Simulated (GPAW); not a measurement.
Runs of GPAW 26.7.0 on SiO2. Symmetry: R32, No. 155, trigonal system. Conventional cell: a = 7.951 Å, b = 7.951 Å, c = 7.850 Å, α = 90.00°, β = 90.00°, γ = 120.00°. Si (site symmetry 2) is surrounded by 4 O at 1.61 to 1.62 Å. O (site symmetry 2) has 2 Si at 1.61 Å as nearest neighbours. O (site symmetry 2) is surrounded by 2 Si at 1.62 Å. The cell comes from a database or a generator and needn't be the stable form of this composition.

```csv
task,level,potentials or basis,cell,k mesh,optimizer,fmax,max steps,convergence,target pressure,gap on the mesh (eV),pressure (GPa),largest force (eV/Å)
relaxation of cell and atoms,PBEsol,"PAW data sets generated in the run's folder for this functional, pw",relaxed,3 × 3 × 3,BFGS,0.02 eV/Å,60,density=1e-05 forces=0.0001,-,5.57,0.0,0.01
relaxation of cell and atoms,PBEsol,"PAW data sets generated in the run's folder for this functional, pw",relaxed to 2 GPa,3 × 3 × 3,BFGS,0.02 eV/Å,60,density=1e-05 forces=0.0001,2 GPa,5.57,1.9,0.01
relaxation of cell and atoms,PBEsol,"PAW data sets generated in the run's folder for this functional, pw",relaxed to 10 GPa,3 × 3 × 3,BFGS,0.02 eV/Å,60,density=1e-05 forces=0.0001,10 GPa,5.30,10.0,0.01
relaxation of cell and atoms,PBEsol,"PAW data sets generated in the run's folder for this functional, pw",relaxed to 5 GPa,3 × 3 × 3,BFGS,0.02 eV/Å,60,density=1e-05 forces=0.0001,5 GPa,(a),5.0,0.01
single point,PBE,"GPAW PAW data sets (gpaw-data 1.2.1), pw",as given,5 × 5 × 5,-,-,-,-,-,5.74,6.8,(b)
```

Alike in all rows: no spin polarisation; cutoff (eV) 800; smearing fermi-dirac 0.05 eV.

Q: Estimate the missing entries.

A: (a) 5.51; (b) 0.72.

Caveats: the real-space grid changes only in steps as the cell moves (some runs); an odd mesh through Γ misses points on the zone boundary, where band edges often lie (some runs).

Wall-clock times with 9 atoms in the input: PBE single point, 2.3 min; PBEsol cell relaxation (4 runs), 8.6 to 13 min each. They ran on one thread of Arm Neoverse V1. This isn't a like-for-like benchmark. The hosts were shared with other jobs, which can slow a run.
